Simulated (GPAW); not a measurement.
The system is CdS (Greenockite).

```
Cd S
1.0
     4.15000    0.00000    0.00000
    -2.07500    3.59401    0.00000
     0.00000    0.00000    6.73700
Cd S
2 2
Direct
  0.66667 0.33333 0.50000
  0.33333 0.66667 0.00000
  0.66667 0.33333 0.87500
  0.33333 0.66667 0.37500
```

| Item | Value |
| --- | --- |
| Program | GPAW 26.7.0 |
| Task | relaxation of cell and atoms |
| Functional | RPBE |
| Dispersion | D3(BJ) |
| Potentials or basis | the program's PAW data sets (release 1.2.1) made for this functional |
| Cutoff | 600 eV |
| Basis | pw |
| k mesh | 5 × 5 × 3 |
| Occupations | fermi-dirac, width 0.05 eV |
| Spin | no spin polarisation |

At the start: pressure -4.6 GPa; volume 25.12 Å³/atom.

Task: Where does the relaxation end?

Result: Over 6 steps the energy falls by 28.8 meV/atom and the volume is 23.23 Å³/atom (-7.5 %); space group P6_3mc (No. 186, to 0.05 Å).

Step by step:
| step | energy change (eV) | largest force (eV/Å) | pressure (GPa) | volume (Å³) |
| --- | --- | --- | --- | --- |
| 1 | 0.0000 | 0.0860 | -4.59 | 100.48 |
| 2 | -0.0214 | 0.0719 | -4.21 | 99.71 |
| 3 | -0.1129 | 0.0845 | 0.44 | 92.38 |
| 4 | -0.1147 | 0.0473 | -0.11 | 93.09 |
| 5 | -0.1150 | 0.0302 | -0.10 | 93.08 |
| 6 | -0.1153 | 0.0168 | 0.01 | 92.93 |

Final structure:
```cif
data_structure
_symmetry_space_group_name_H-M 'P 1'
_symmetry_Int_Tables_number 1
_cell_length_a 4.0450
_cell_length_b 4.0450
_cell_length_c 6.5586
_cell_angle_alpha 90.000
_cell_angle_beta 90.000
_cell_angle_gamma 120.000
_cell_volume 92.93
loop_
_atom_site_label
_atom_site_type_symbol
_atom_site_fract_x
_atom_site_fract_y
_atom_site_fract_z
_atom_site_occupancy
Cd1 Cd 0.66667 0.33333 0.49888 1
Cd2 Cd 0.33333 0.66667 0.99888 1
S1 S 0.66667 0.33333 0.87611 1
S2 S 0.33333 0.66667 0.37612 1
```

Caveat: the real-space grid changes only in steps as the cell moves.

Timing: the RPBE+D3(BJ) cell relaxation behind this (4 atoms in its input) needed 96 s of wall time on one thread of Arm Neoverse V2. The host was shared with other jobs.
